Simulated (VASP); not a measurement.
Crystal: Li3BrO.

```
CELL_PARAMETERS angstrom
4.05600 0.00000 0.00000
0.00000 4.05600 0.00000
0.00000 0.00000 4.05600
ATOMIC_POSITIONS crystal
Li 0.50000 0.00000 0.00000
Li 0.00000 0.50000 0.00000
Li 0.00000 0.00000 0.50000
Br 0.50000 0.50000 0.50000
O 0.00000 0.00000 0.00000
```

- Program: VASP 6.6.1
- Task: relaxation of cell and atoms
- Functional: PBE
- Potentials or basis: VASP PAW PBE potentials, release 64 (Li_sv, Br, O)
- Cutoff: 600 eV
- k mesh: 6 × 6 × 6
- Occupations: gaussian, width 0.02 eV
- Spin: no spin polarisation

At the start: pressure -2.5 GPa; volume 13.35 Å³/atom.

**Question.** How do energy, volume and symmetry change on relaxing?

**Answer.** Over 5 steps the energy falls by 5.9 meV/atom and the volume is 12.62 Å³/atom (-5.4 %); space group Pm-3m (No. 221, to 0.05 Å).

Step by step:
| step | energy change (eV) | largest force (eV/Å) | pressure (GPa) | volume (Å³) |
| --- | --- | --- | --- | --- |
| 1 | 0.0000 | 0.0000 | -2.54 | 66.73 |
| 2 | -0.0233 | 0.0000 | -1.08 | 64.70 |
| 3 | -0.0289 | 0.0000 | -0.36 | 63.55 |
| 4 | -0.0294 | 0.0000 | 0.10 | 62.99 |
| 5 | -0.0295 | 0.0000 | -0.02 | 63.11 |

Final structure:
```
Li Br O
1.0
     3.98135    0.00000    0.00000
     0.00000    3.98135    0.00000
     0.00000    0.00000    3.98135
Li Br O
3 1 1
Direct
  0.50000 0.00000 0.00000
  0.00000 0.50000 0.00000
  0.00000 0.00000 0.50000
  0.50000 0.50000 0.50000
  0.00000 0.00000 0.00000
```

Caveat: the cutoff is under 1.25 times the usual one of these potentials, so pressure, stress and relaxed cells hold a basis-set (Pulay) error.

The PBE cell relaxation behind this (5 atoms in its input) took 88 s of wall time on one MPI rank of Intel Xeon Platinum 8259CL (Skylake/Cascade Lake). Command: `mpirun -np 1 vasp_std > vasp.out`. The host was shared with other jobs.
